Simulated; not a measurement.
Space group P-4m2 (No. 115). a = 3.896 Å, b = 3.896 Å, c = 5.502 Å, α = 90.00°, β = 90.00°, γ = 90.00°
```json
{"atom": "Al", "site": "1c", "symmetry": "-4m2", "x": "0.5000", "y": "0.5000", "z": "0.5000"}
{"atom": "Ga", "site": "1a", "symmetry": "-4m2", "x": "0.0000", "y": "0.0000", "z": "0.0000"}
{"atom": "P", "site": "2g", "symmetry": "2mm.", "x": "0.0000", "y": "0.5000", "z": "0.2512"}
```

Equation of state of this AlGaP2 structure (not necessarily the ground state), with shape and atoms relaxed at each volume where symmetry leaves them free. These are results of DFT PBE, scalar-relativistic, plane waves, PAW, not measurements.

Settings: cutoff 420 eV, Γ-centred mesh 8×8×6 on the computed 4-atom cell, Gaussian smearing of 0.02 eV; no spin polarisation.

```csv
V (Å³/atom),E − E(largest V) (meV/atom),P (GPa),gap on mesh (eV)
18.374,50.83,13.45,1.40
19.000,6.66,9.25,1.48
19.627,-22.34,5.68,1.55
20.253,-38.41,2.63,1.61
20.879,-43.46,0.03,1.67
21.506,-39.12,-2.19,1.57
22.132,-26.80,-4.07,1.48
22.967,0.00,-6.14,1.37
```

Problem. Fit a third-order Birch–Murnaghan equation to E(V).

Solution. V0 = 20.89 Å³/atom, B0 = 80 GPa, B0' = 4.3.

Wall-clock times with 4 atoms in the input, where recorded: PBE cell relaxation, 13 s on one thread of AMD EPYC 9R45 (Zen 5); PBE fixed-volume relaxation (7 runs), 26 to 31 s each on one thread of Arm Neoverse V2. The times give a sense of scale, and aren't a controlled comparison. The hosts were shared, and the program was a development build.
